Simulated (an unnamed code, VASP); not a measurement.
Given: the input of a run of the unnamed code on HfO2.

The input input.yaml:

```yaml
crystal:
  lattice:
    - [5.556395, 0.0, 0.0]
    - [0.0, 3.333597, 0.0]
    - [0.0, 0.0, 6.504995]
  atoms:
    - { symbol: Hf, position: [0.748682, 0.75, 0.607871] }
    - { symbol: Hf, position: [0.251318, 0.25, 0.392129] }
    - { symbol: Hf, position: [0.248682, 0.75, 0.892129] }
    - { symbol: Hf, position: [0.751318, 0.25, 0.107871] }
    - { symbol: O, position: [0.639499, 0.25, 0.4234] }
    - { symbol: O, position: [0.360501, 0.75, 0.5766] }
    - { symbol: O, position: [0.139499, 0.25, 0.0766] }
    - { symbol: O, position: [0.860501, 0.75, 0.9234] }
    - { symbol: O, position: [0.520794, 0.25, 0.841453] }
    - { symbol: O, position: [0.479206, 0.75, 0.158547] }
    - { symbol: O, position: [0.020794, 0.25, 0.658547] }
    - { symbol: O, position: [0.979206, 0.75, 0.341453] }
hamiltonian:
  xc: pbe
  pseudopotentials: { kind: paw }
kpoints:
  mp_grid: { grid: [5, 8, 4] }
scf:
  occupations: { method: fermi_dirac, width: 0.05 }
output:
  forces: true
  stress: true
  eigenvalues: true
```

Potentials or basis: unnamed-code PAW.

Launch:

```sh
$ dft run input.yaml --threads 4 --pin off --max-ram 11264MiB --backend cpu --events-out ev --progress --plain --runs-dir out
```

Problem. Set up the same calculation for VASP 6.6.1. Potentials there: VASP PAW PBE potentials, release 64 (Hf_pv, O).

Solution. As run (the cutoff follows the program's own potentials):

The input INCAR:

```
PREC = Accurate ; ENCUT = 520
EDIFF = 1E-7 ; ISMEAR = -1
SIGMA = 0.05 ; LREAL = False
LASPH = True ; NELM = 80
ALGO = Normal ; ISIF = 2
LWAVE = False ; LCHARG = True
GGA = PE ; LELF = True
LVHAR = True ; NBANDS = 56
```

KPOINTS

```
Automatic mesh
0
Gamma
  5 8 4
```

POSCAR

```
HfO2
1.0
    5.5563950000      0.0000000000      0.0000000000
    0.0000000000      3.3335970000      0.0000000000
    0.0000000000      0.0000000000      6.5049950000
Hf O
4 8
Direct
    0.7486820000      0.7500000000      0.6078710000
    0.2513180000      0.2500000000      0.3921290000
    0.2486820000      0.7500000000      0.8921290000
    0.7513180000      0.2500000000      0.1078710000
    0.6394990000      0.2500000000      0.4234000000
    0.3605010000      0.7500000000      0.5766000000
    0.1394990000      0.2500000000      0.0766000000
    0.8605010000      0.7500000000      0.9234000000
    0.5207940000      0.2500000000      0.8414530000
    0.4792060000      0.7500000000      0.1585470000
    0.0207940000      0.2500000000      0.6585470000
    0.9792060000      0.7500000000      0.3414530000
```

Potentials or basis: VASP PAW PBE potentials, release 64 (Hf_pv, O).

Command:

```bash
$ cat potpaw_PBE.64/Hf_pv/POTCAR potpaw_PBE.64/O/POTCAR > POTCAR
$ mpirun -np 1 vasp_std > vasp.out
```

Both were run:

|  | VASP | unnamed code | unnamed code less VASP |
| --- | --- | --- | --- |
| gap on the k mesh at the Fermi level (eV) | 3.40 | 3.46 | +0.053 |
| least direct gap on the mesh (eV) | 3.40 | 3.46 | +0.053 |
| pressure (GPa) | -0.4 | 3.3 | +3.70 |
| largest component of the traceless stress (GPa) | 0.03 | 0.08 | +0.045 |
| rms of the force components (eV/Å) | 0.006 | 0.029 | +0.0228 |

Atom by atom the forces differ by 0.034 eV/Å (rms over components). The two sets of potentials don't hold the same shells in valence.

Caveats: spin-orbit coupling is left out, which moves the levels of the heavy elements; an odd mesh through Γ misses points on the zone boundary, where band edges often lie (VASP); odd divisions of the mesh miss points on the zone boundary, where band edges often lie, so the gap on the mesh can be too wide (unnamed code); the pressure holds a Pulay correction of +0.9 GPa for the finite cutoff (unnamed code).

How long it took:

|  | unnamed code | VASP |
| --- | --- | --- |
| wall time | 9.3 s | not given |
| run on | 4 threads | 1 core |
| processor | Arm Neoverse V1 | Intel Xeon Platinum 8488C (Sapphire Rapids) |
| launch command | `dft run input.yaml --threads 4 --pin off --max-ram 11264MiB --backend cpu --events-out ev --progress --plain --runs-dir out` | `mpirun -np 1 vasp_std > vasp.out` |

Each time is that of a single run on a host shared with other jobs, which can slow it. A time includes anything else that the run computed. The unnamed code was a development build.
